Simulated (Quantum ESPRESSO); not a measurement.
# LiFeN (P1) in Quantum ESPRESSO: reference runs

Aim: a first look at LiFeN with PBE, on the cell as given.

Everything below comes from runs of Quantum ESPRESSO 7.5. Logs are shortened: lines on timing, memory, paths and dates and some standing lists are left out, and cuts for length are marked.

**1. The structure**

The typed cell holds 3 atoms: a = 3.391 Å, b = 3.039 Å, c = 3.843 Å, α = 86.56°, β = 94.48°, γ = 122.81°.

The cell comes from a database or a generator and needn't be the stable form of this composition.

**2. Single point, PBE, collinear spin, ferromagnetic start**

pw.in reads:

```
&CONTROL
  calculation = 'scf'
  prefix = 'pwscf'
  outdir = './tmp'
  pseudo_dir = './pseudo'
  tprnfor = .true.
  tstress = .true.
  disk_io = 'nowf'
/
&SYSTEM
  ibrav = 0
  nat = 3
  ntyp = 3
  ecutwfc = 64
  ecutrho = 782
  nbnd = 22
  occupations = 'smearing'
  smearing = 'fd'
  degauss = 0.00367493
  nspin = 2
  starting_magnetization(1) = 0
  starting_magnetization(2) = 0.1875
  starting_magnetization(3) = 0
/
&ELECTRONS
  conv_thr = 6d-10
  electron_maxstep = 120
  mixing_beta = 0.3
/
ATOMIC_SPECIES
Li     6.9400 li_pbe_v1.4.uspp.F.UPF
Fe    55.8450 Fe.pbe-spn-kjpaw_psl.0.2.1.UPF
N     14.0070 N.pbe-n-radius_5.UPF
CELL_PARAMETERS angstrom
   3.3884568400    0.0306680500   -0.1218710000
  -1.6676691100    2.5394073900    0.0861052800
  -0.1629350900    0.0388564500    3.8392206200
ATOMIC_POSITIONS crystal
Li     0.3757119100    0.6087812100    0.0186776200
Fe     0.6036098700    0.3220443100    0.4479166200
N      0.3540115500    0.7358411600    0.5334057600
K_POINTS automatic
9 10 7 0 0 0
```

Potentials or basis: SSSP 1.3 efficiency PBE.

Started as:

```sh
$ OMP_NUM_THREADS=1 pw.x -in pw.in > pw.out
```

pw.out:

```text
This program is part of the open-source Quantum ESPRESSO suite
     for quantum simulation of materials; please cite
         "P. Giannozzi et al., J. Phys.:Condens. Matter 21 395502 (2009);
         "P. Giannozzi et al., J. Phys.:Condens. Matter 29 465901 (2017);
         "P. Giannozzi et al., J. Chem. Phys. 152 154105 (2020);
     in publications or presentations arising from this work. More details at

     file Fe.pbe-spn-kjpaw_psl.0.2.1.UPF: wavefunction(s)  3D renormalized

     G-vector sticks info
     --------------------
     sticks:   dense  smooth     PW     G-vecs:    dense   smooth      PW
     Sum        1921     631    201                82663    15507    2745

     Using Slab Decomposition

     bravais-lattice index     =            0
     lattice parameter (alat)  =       6.4077  a.u.
     unit-cell volume          =     223.8915 (a.u.)^3
     number of atoms/cell      =            3
     number of atomic types    =            3
     number of electrons       =        24.00
     number of Kohn-Sham states=           22
     kinetic-energy cutoff     =      64.0000  Ry
     charge density cutoff     =     782.0000  Ry
     scf convergence threshold =      6.0E-10
     mixing beta               =       0.3000
     number of iterations used =            8  plain     mixing
     Exchange-correlation= PBE
                           (   1   4   3   4   0   0   0)

     celldm(1)=   6.407658  celldm(2)=   0.000000  celldm(3)=   0.000000
     celldm(4)=   0.000000  celldm(5)=   0.000000  celldm(6)=   0.000000

     crystal axes: (cart. coord. in units of alat)
               a(1) = (   0.999313   0.009045  -0.035942 )
               a(2) = (  -0.491824   0.748914   0.025394 )
               a(3) = (  -0.048052   0.011459   1.132251 )

     reciprocal axes: (cart. coord. in units 2 pi/alat)
               b(1) = (  0.996061  0.652920  0.035664 )
               b(2) = ( -0.012517  1.327520 -0.013967 )
               b(3) = (  0.031899 -0.009047  0.884642 )

     PseudoPot. # 1 for Li read from file:
     li_pbe_v1.4.uspp.F.UPF
     Pseudo is Ultrasoft, Zval =  3.0
     Generated by new atomic code, or converted to UPF format
     Using radial grid of  751 points,  5 beta functions with:
                l(1) =   0
                l(2) =   0
                l(3) =   0
                l(4) =   1
                l(5) =   1
     Q(r) pseudized with 10 coefficients,  rinner =    1.150   1.150   1.150

     PseudoPot. # 2 for Fe read from file:
     Fe.pbe-spn-kjpaw_psl.0.2.1.UPF
     Pseudo is Projector augmented-wave + core cor, Zval = 16.0
     Generated using "atomic" code by A. Dal Corso  v.5.0.99 svn rev. 10869
     Shape of augmentation charge: PSQ
     Using radial grid of 1191 points,  6 beta functions with:
                l(1) =   0
                l(2) =   0
                l(3) =   1
                l(4) =   1
                l(5) =   2
                l(6) =   2
     Q(r) pseudized with 0 coefficients

     PseudoPot. # 3 for N  read from file:
     N.pbe-n-radius_5.UPF
     Pseudo is Ultrasoft + core correction, Zval =  5.0
     Generated using "atomic" code by A. Dal Corso  v.5.1
     Using radial grid of 1085 points,  4 beta functions with:
                l(1) =   0
                l(2) =   0
                l(3) =   1
                l(4) =   1
     Q(r) pseudized with 0 coefficients

     atomic species   valence    mass     pseudopotential
     Li                3.00     6.94000     Li( 1.00)
     Fe               16.00    55.84500     Fe( 1.00)
     N                 5.00    14.00700     N ( 1.00)

     Starting magnetic structure
     atomic species   magnetization
     Li              0.000
     Fe              0.188
     N               0.000

     No symmetry found

   Cartesian axes

     site n.     atom                  positions (alat units)
         1        Li     tau(   1) = (   0.0751433   0.4595369   0.0231033  )
         2        Fe     tau(   2) = (   0.4232827   0.2517757   0.4936371  )
         3        N      tau(   3) = (  -0.0337672   0.5603961   0.6099111  )

     number of k points=   316  Fermi-Dirac smearing, width (Ry)=  0.0037

     Number of k-points >= 100: set verbosity='high' to print them.

     Dense  grid:    82663 G-vectors     FFT dimensions: (  60,  54,  72)

     Smooth grid:    15507 G-vectors     FFT dimensions: (  36,  30,  40)

     Check: negative core charge=   -0.000012
     Generating pointlists ...
     new r_m :   0.2294 (alat units)  1.4698 (a.u.) for type    1
     new r_m :   0.1860 (alat units)  1.1918 (a.u.) for type    2
     new r_m :   0.1860 (alat units)  1.1918 (a.u.) for type    3

     Initial potential from superposition of free atoms

     starting charge      23.5488, renormalised to      24.0000
     Starting wfcs are   22 randomized atomic wfcs

     Self-consistent Calculation

     iteration #  1     ecut=    64.00 Ry     beta= 0.30
     Davidson diagonalization with overlap
     ethr =  1.00E-02,  avg # of iterations =  5.1

     total energy              =    -363.09724783 Ry
     estimated scf accuracy    <       2.20841263 Ry

     total magnetization       =     2.53 Bohr mag/cell
     absolute magnetization    =     2.69 Bohr mag/cell

     iteration #  2     ecut=    64.00 Ry     beta= 0.30
     Davidson diagonalization with overlap
     ethr =  9.20E-03,  avg # of iterations =  2.0

     total energy              =    -363.43329335 Ry
     estimated scf accuracy    <       3.43914089 Ry

     total magnetization       =     0.76 Bohr mag/cell
     absolute magnetization    =     0.88 Bohr mag/cell

     iteration #  3     ecut=    64.00 Ry     beta= 0.30
     Davidson diagonalization with overlap
     ethr =  9.20E-03,  avg # of iterations =  1.0

     total energy              =    -363.81841601 Ry
     estimated scf accuracy    <       0.06056080 Ry

     total magnetization       =     1.71 Bohr mag/cell
     absolute magnetization    =     1.89 Bohr mag/cell

     iteration #  4     ecut=    64.00 Ry     beta= 0.30
     Davidson diagonalization with overlap
     ethr =  2.52E-04,  avg # of iterations =  2.9

     total energy              =    -363.83514148 Ry
     estimated scf accuracy    <       0.03207783 Ry

     total magnetization       =     1.37 Bohr mag/cell
     absolute magnetization    =     1.58 Bohr mag/cell

     iteration #  5     ecut=    64.00 Ry     beta= 0.30
     Davidson diagonalization with overlap
     ethr =  1.34E-04,  avg # of iterations =  1.3

     total energy              =    -363.83984278 Ry
     estimated scf accuracy    <       0.01426564 Ry

     total magnetization       =     1.26 Bohr mag/cell
     absolute magnetization    =     1.47 Bohr mag/cell

     iteration #  6     ecut=    64.00 Ry     beta= 0.30
     Davidson diagonalization with overlap
     ethr =  5.94E-05,  avg # of iterations =  2.7

     total energy              =    -363.84249961 Ry
     estimated scf accuracy    <       0.00533259 Ry

     total magnetization       =     1.11 Bohr mag/cell
     absolute magnetization    =     1.30 Bohr mag/cell

     iteration #  7     ecut=    64.00 Ry     beta= 0.30
     Davidson diagonalization with overlap
     ethr =  2.22E-05,  avg # of iterations =  3.1

     total energy              =    -363.84541862 Ry
     estimated scf accuracy    <       0.00263944 Ry

     total magnetization       =     0.83 Bohr mag/cell
     absolute magnetization    =     1.01 Bohr mag/cell

     iteration #  8     ecut=    64.00 Ry     beta= 0.30
     Davidson diagonalization with overlap
     ethr =  1.10E-05,  avg # of iterations =  2.1

     total energy              =    -363.84614932 Ry
     estimated scf accuracy    <       0.00128919 Ry

     total magnetization       =     0.69 Bohr mag/cell
     absolute magnetization    =     0.84 Bohr mag/cell

     iteration #  9     ecut=    64.00 Ry     beta= 0.30
     Davidson diagonalization with overlap
     ethr =  5.37E-06,  avg # of iterations =  2.8

     total energy              =    -363.84783965 Ry
     estimated scf accuracy    <       0.00059860 Ry

     total magnetization       =     0.48 Bohr mag/cell
     absolute magnetization    =     0.60 Bohr mag/cell

     iteration # 10     ecut=    64.00 Ry     beta= 0.30
     Davidson diagonalization with overlap
     ethr =  2.49E-06,  avg # of iterations =  2.0

     total energy              =    -363.84692028 Ry
     estimated scf accuracy    <       0.00054356 Ry

     total magnetization       =     0.45 Bohr mag/cell
     absolute magnetization    =     0.55 Bohr mag/cell

     iteration # 11     ecut=    64.00 Ry     beta= 0.30
     Davidson diagonalization with overlap
     ethr =  2.26E-06,  avg # of iterations =  2.7

     total energy              =    -363.84851116 Ry
     estimated scf accuracy    <       0.00015455 Ry

     total magnetization       =     0.26 Bohr mag/cell
     absolute magnetization    =     0.30 Bohr mag/cell
[... 111 lines left out ...]
     iteration # 23     ecut=    64.00 Ry     beta= 0.30
     Davidson diagonalization with overlap
     ethr =  5.37E-10,  avg # of iterations =  4.2

     total energy              =    -363.84877400 Ry
     estimated scf accuracy    <       0.00000006 Ry

     total magnetization       =     0.03 Bohr mag/cell
     absolute magnetization    =     0.03 Bohr mag/cell

     iteration # 24     ecut=    64.00 Ry     beta= 0.30
     Davidson diagonalization with overlap
     ethr =  2.34E-10,  avg # of iterations =  2.9

     total energy              =    -363.84877691 Ry
     estimated scf accuracy    <       0.00000003 Ry

     total magnetization       =     0.02 Bohr mag/cell
     absolute magnetization    =     0.02 Bohr mag/cell

     iteration # 25     ecut=    64.00 Ry     beta= 0.30
     Davidson diagonalization with overlap
     ethr =  1.13E-10,  avg # of iterations =  4.0

     total energy              =    -363.84878064 Ry
     estimated scf accuracy    <       0.00000001 Ry

     total magnetization       =     0.01 Bohr mag/cell
     absolute magnetization    =     0.01 Bohr mag/cell

     iteration # 26     ecut=    64.00 Ry     beta= 0.30
     Davidson diagonalization with overlap
     ethr =  4.98E-11,  avg # of iterations =  4.0

     total energy              =    -363.84878435 Ry
     estimated scf accuracy    <          3.9E-09 Ry

     total magnetization       =     0.01 Bohr mag/cell
     absolute magnetization    =     0.01 Bohr mag/cell

     iteration # 27     ecut=    64.00 Ry     beta= 0.30
     Davidson diagonalization with overlap
     ethr =  1.62E-11,  avg # of iterations =  2.0

     total energy              =    -363.84878524 Ry
     estimated scf accuracy    <          2.5E-09 Ry

     total magnetization       =     0.01 Bohr mag/cell
     absolute magnetization    =     0.01 Bohr mag/cell

     iteration # 28     ecut=    64.00 Ry     beta= 0.30
     Davidson diagonalization with overlap
     ethr =  1.05E-11,  avg # of iterations =  4.1

     total energy              =    -363.84878635 Ry
     estimated scf accuracy    <          1.3E-09 Ry

     total magnetization       =     0.00 Bohr mag/cell
     absolute magnetization    =     0.00 Bohr mag/cell

     iteration # 29     ecut=    64.00 Ry     beta= 0.30
     Davidson diagonalization with overlap
     ethr =  5.23E-12,  avg # of iterations =  2.0

     total energy              =    -363.84878674 Ry
     estimated scf accuracy    <          8.9E-10 Ry

     total magnetization       =     0.00 Bohr mag/cell
     absolute magnetization    =     0.00 Bohr mag/cell

     iteration # 30     ecut=    64.00 Ry     beta= 0.30
     Davidson diagonalization with overlap
     ethr =  3.71E-12,  avg # of iterations =  3.1

     Magnetic moment per site  (integrated on atomic sphere of radius R)
     atom   1 (R=0.229)  charge=  2.1557  magn= -0.0000
     atom   2 (R=0.186)  charge= 11.6001  magn=  0.0016
     atom   3 (R=0.186)  charge=  3.0105  magn= -0.0000

     End of self-consistent calculation

     Number of k-points >= 100: set verbosity='high' to print the bands.

     the Fermi energy is     8.9118 ev

!    total energy              =    -363.84878732 Ry
     estimated scf accuracy    <          4.7E-10 Ry
     smearing contrib. (-TS)   =      -0.00121879 Ry
     internal energy E=F+TS    =    -363.84756854 Ry

     The total energy is F=E-TS. E is the sum of the following terms:
     one-electron contribution =    -205.14123020 Ry
     hartree contribution      =     110.44664010 Ry
     xc contribution           =     -43.68924187 Ry
     ewald contribution        =    -149.31175716 Ry
     one-center paw contrib.   =     -76.15197940 Ry

     total magnetization       =     0.00 Bohr mag/cell
     absolute magnetization    =     0.00 Bohr mag/cell

     convergence has been achieved in  30 iterations

     Forces acting on atoms (cartesian axes, Ry/au):

     atom    1 type  1   force =    -0.04166145    0.00761873   -0.04834294
     atom    2 type  2   force =     0.04354863    0.29239579    0.02944101
     atom    3 type  3   force =    -0.00188718   -0.30001452    0.01890193

     Total force =     0.427503     Total SCF correction =     0.000016

     Computing stress (Cartesian axis) and pressure

          total   stress  (Ry/bohr**3)                   (kbar)     P=      143.75
  -0.00105705  -0.00065252   0.00056350         -155.50      -95.99       82.89
  -0.00065252   0.00275856  -0.00099901          -95.99      405.80     -146.96
   0.00056350  -0.00099901   0.00123011           82.89     -146.96      180.96

=------------------------------------------------------------------------------=
   JOB DONE.
=------------------------------------------------------------------------------=
```

Run time: 11 min. Hardware: 1 thread of Intel Xeon 6975P-C (Granite Rapids), shared host; peak memory 0.78 GiB.

Results:

```
Free energy                                           : -4950.4149 eV
Pressure                                              : 14.4 GPa
Largest force                                         : 7.729 eV/Å
Band gap on the k mesh                                : none (metal or under the smearing width)
Net moment                                            : 0.00 μB per cell
Absolute moment                                       : 0.00 μB per cell
Valence electrons inside the program's atomic spheres : Li 2.16; Fe 11.60; N 3.01
```

Forces on the atoms (eV/Å):
```
Li  -1.071  0.196 -1.243
Fe   1.120  7.518  0.757
N   -0.049 -7.714  0.486
```

Stress tensor (GPa, compression positive):
```
-15.55  -9.60   8.29
 -9.60  40.58 -14.70
  8.29 -14.70  18.10
```

Levels at points of the mesh, in eV from the Fermi level:
Spin up:
```tsv
k point	band 10	band 11	band 12	band 13	band 14	band 15
(0.00, 0.00, 0.00)	-2.01	-0.99	-0.39	1.93	3.46	4.26
(0.00, -0.50, 0.00)	-2.31	-1.15	-1.04	-0.43	1.17	5.27
```
Spin down:
| k point | band 8 | band 9 | band 10 | band 11 | band 12 | band 13 | band 14 | band 15 | band 16 | band 17 |
| --- | --- | --- | --- | --- | --- | --- | --- | --- | --- | --- |
| (0.00, 0.00, 0.00) | -5.93 | -5.14 | -2.01 | -0.99 | -0.38 | 1.93 | 3.46 | 4.26 | 9.22 | 9.78 |
| (0.00, -0.50, 0.00) | -5.10 | -4.00 | -2.31 | -1.15 | -1.04 | -0.43 | 1.17 | 5.27 | 5.95 | 8.93 |

Caveat: the starting moments collapsed, and a magnetic state may lie lower; forces of over 1 eV/Å show positions far from the minimum, so gaps and moduli don't describe the material at rest.
